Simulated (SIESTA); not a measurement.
Wanted: the native input for a SIESTA 5.4.2 run.

```
Task                     : atomic charges
Functional               : PBE-libxc
Potentials or basis      : PseudoDojo 0.4 standard (PBEsol files)
Basis                    : DZP (energy shift 0.002 Ry)
Grid cutoff              : 800 Ry
Energy shift             : 0.002 Ry
k mesh                   : 11 × 11 × 6
Occupations              : fermi-dirac, width 0.05 eV
Spin                     : collinear spin, random start
Starting moments         : [0.95, 0.0, 0.0] μB
Hubbard terms            : Ni d U = 2 eV
Hubbard projector method : 1
U from the first cycle   : yes
Mixer                    : Broyden
mixing weight            : 0.02
mixing history           : 20
diagonaliser             : QR
Pp xc                    : pbesol
```

NiO2:

```xyz
3
Lattice="2.7988 0.0000 0.0000 -1.3994 2.4238 0.0000 0.0000 0.0000 4.6183" Properties=species:S:1:pos:R:3 pbc="T T T"
Ni   -0.0058   -0.0012    2.2954
O    -0.0235    1.6191    1.3535
O     1.3820    0.8061    3.2703
```

The cell comes from a database or a generator and needn't be the stable form of this composition.

The cell isn't the ideal one: atoms moved at random, drawn with an rms of 0.02 Å.

One way to write it, as run:

NiO2.fdf

```
SystemName                      NiO2
SystemLabel                     NiO2
NumberOfSpecies                 2
NumberOfAtoms                   3
%block ChemicalSpeciesLabel
  1  28 Ni
  2   8 O
%endblock ChemicalSpeciesLabel

LatticeConstant                 1.0 Ang
%block LatticeVectors
     2.7987818650     0.0000000000     0.0000000000
    -1.3993909325     2.4238161948     0.0000000000
     0.0000000000     0.0000000000     4.6182730000
%endblock LatticeVectors
AtomicCoordinatesFormat         Ang
%block AtomicCoordinatesAndAtomicSpecies
    -0.0057556949    -0.0011658556     2.2953832830  1
    -0.0235027707     1.6191019467     1.3535326874  2
     1.3819713142     0.8060885519     3.2703007133  2
%endblock AtomicCoordinatesAndAtomicSpecies

%block kgrid.MonkhorstPack
   11   0   0  0.0
    0  11   0  0.0
    0   0   6  0.0
%endblock kgrid.MonkhorstPack
%block XC.Mix
  2
  GGA LIBXC-00-GGA_X_PBE 1.0 0.0
  GGA LIBXC-00-GGA_C_PBE 0.0 1.0
%endblock XC.Mix
PAO.BasisSize                   DZP
PAO.EnergyShift                 0.002 Ry
Mesh.Cutoff                     800 Ry
Spin                            polarized
%block DM.InitSpin
    1   0.950
    2   0.000
    3   0.000
%endblock DM.InitSpin
DFTU.ProjectorGenerationMethod  1
%block DFTU.Proj
  Ni 1
  n=3 2
  2.00 0.00
  0.0
%endblock DFTU.Proj
DFTU.FirstIteration             true
OccupationFunction              FD
ElectronicTemperature           0.05 eV
MaxSCFIterations                200
SCF.MustConverge                false
SCF.Mixer.Method                Broyden
SCF.Mixer.Weight                0.02
SCF.Mixer.History               20
SCF.DM.Tolerance                5.0e-05
SCF.H.Tolerance                 1.0e-03 eV
Diag.Algorithm                  QR
WriteForces                     true
Charge.Mulliken                 end
Charge.Hirshfeld                end
Charge.Voronoi                  end
Charge.Mulliken.Format          2
SaveRho                         true
SaveElectrostaticPotential      true
```

Potentials or basis: PseudoDojo 0.4 standard (PBEsol files), DZP (energy shift 0.002 Ry).

Run with:

```sh
$ siesta < NiO2.fdf > NiO2.out 2>&1
```

It gave:

| Item | Value |
| --- | --- |
| Pressure | 4.2 GPa |
| Largest force | 0.674 eV/Å |
| Band gap on the k mesh | 1.19 eV, indirect (least direct gap 1.37 eV) |
| Net moment | 0.00 μB per cell |
| Hirshfeld charges | Ni +0.35; O -0.18 e |
| Voronoi charges | Ni +0.40; O -0.20 e |

Caveat: semicore shells carry a single zeta, which can move pressures by several GPa and volumes by a few percent; the potentials were made for another functional, which shifts forces and pressure; an odd mesh through Γ misses points on the zone boundary, where band edges often lie; the basis of atomic orbitals isn't converged, which shifts pressures, moduli and gaps.

Run time: 6 min on 1 thread of Arm Neoverse V1 (shared host), peak memory 0.32 GiB.
